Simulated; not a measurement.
The system is YGe2.

```
CELL_PARAMETERS angstrom
-1.99752 1.99752 8.32611
1.99752 -1.99752 8.32611
1.99752 1.99752 -8.32611
ATOMIC_POSITIONS crystal
Y 0.25000 0.75000 0.50000
Y 0.50000 0.50000 0.00000
Ge 0.92201 0.92201 0.00000
Ge 0.67201 0.17201 0.50000
Ge 0.07799 0.07799 0.00000
Ge 0.82799 0.32799 0.50000
```

The cell comes from a database or a generator and needn't be the stable form of this composition.

- Program: an electronic-structure code
- Task: single point
- Functional: PBE
- Potentials or basis: built-in PAW
- Cutoff: 420 eV (not typed: the program's choice for these potentials)
- k mesh: 9 × 9 × 9
- Occupations: fermi-dirac, width 0.05 eV
- Spin: no spin polarisation

On this cell: pressure -0.2 GPa; largest force 0.028 eV/Å; band gap on the k mesh none (metal or under the smearing width).

The same run follows on a disturbed copy (atoms moved at random, drawn with an rms of 0.05 Å):

```xyz
6
Lattice="-1.9975 1.9975 8.3261 1.9975 -1.9975 8.3261 1.9975 1.9975 -8.3261" Properties=species:S:1:pos:R:3 pbc="T T T"
Y     1.9813   -0.0275    4.1444
Y    -0.0291   -0.0043    8.3133
Ge   -0.0326   -0.0018   15.3521
Ge    0.0031    1.9969    2.8456
Ge    0.0259   -0.0209    1.2900
Ge    0.0114    2.0116    5.4235
```

**Question.** What does the disturbed cell give?

**Answer.** The energy (extrapolated to zero smearing) moves by +2.8 meV/atom; pressure -0.1 GPa; largest force 0.327 eV/Å; band gap on the k mesh none (metal or under the smearing width).

Forces on the atoms (eV/Å):
```
Y    0.146  0.178  0.001
Y    0.138 -0.017 -0.013
Ge   0.199 -0.019 -0.094
Ge  -0.088 -0.180  0.001
Ge  -0.126  0.149 -0.044
Ge  -0.269 -0.112  0.149
```

Stress tensor (GPa, compression positive):
```
-0.61  0.01  0.20
 0.01 -0.27 -0.19
 0.20 -0.19  0.52
```

Time and hardware: of two timed runs behind this (PBE single point; inputs of 6 atoms), the shorter took 10 s of wall time and the longer 95 s, on 2 threads of Arm Neoverse V2. Launch command: `dft run input.yaml --threads 2 --pin off --max-ram 5120MiB --backend cpu --events-out ev --progress --plain --runs-dir out`. The hosts were shared, so the times are rough. The program was a development build.
